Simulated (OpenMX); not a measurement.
YN:

```
Y N
1.0
     0.00000    2.64799    2.64799
     2.64799    0.00000    2.64799
     2.64799    2.64799    0.00000
Y N
1 1
Direct
  0.00000 0.00000 0.00000
  0.25000 0.25000 0.25000
```

The cell comes from a database or a generator and needn't be the stable form of this composition.

* Program: OpenMX 3.8.5
* Task: single point
* Functional: PBE
* Potentials or basis: OpenMX 2013 PBE set, Y8.0-s3p2d2, N6.0-s2p2d1, grid cutoff 400 Ry
* k mesh: 9 × 9 × 9
* Occupations: fermi-dirac, width 0.05 eV
* Spin: no spin polarisation

On this cell: pressure -0.2 GPa; largest force zero by symmetry; band gap on the k mesh 2.20 eV, indirect (least direct gap 2.21 eV).

The same run follows on a disturbed copy (atoms moved at random, drawn with an rms of 0.05 Å):

```xyz
2
Lattice="0.0000 2.6480 2.6480 2.6480 0.0000 2.6480 2.6480 2.6480 0.0000" Properties=species:S:1:pos:R:3 pbc="T T T"
Y    -0.0097   -0.0061    0.0304
N     1.3345    1.3129    1.3445
```

What changes?

The energy moves by +0.8 meV/atom; pressure -0.2 GPa; largest force 0.158 eV/Å; band gap on the k mesh 2.19 eV, indirect (least direct gap 2.19 eV).

Forces in eV/Å, atoms in the order of the input:
```
Y    0.129 -0.042 -0.078
N   -0.129  0.039  0.083
```

Caveats: an odd mesh through Γ misses points on the zone boundary, where band edges often lie; the basis of atomic orbitals isn't converged, which shifts pressures, moduli and gaps.

Run times: of two timed runs behind this (PBE single point; inputs of 2 atoms), the shorter took 69 s of wall time and the longer 70 s, on one thread of Arm Neoverse V2. Launch command: `openmx YN.dat -nt 1 > YN.std`. The hosts were shared with other jobs.
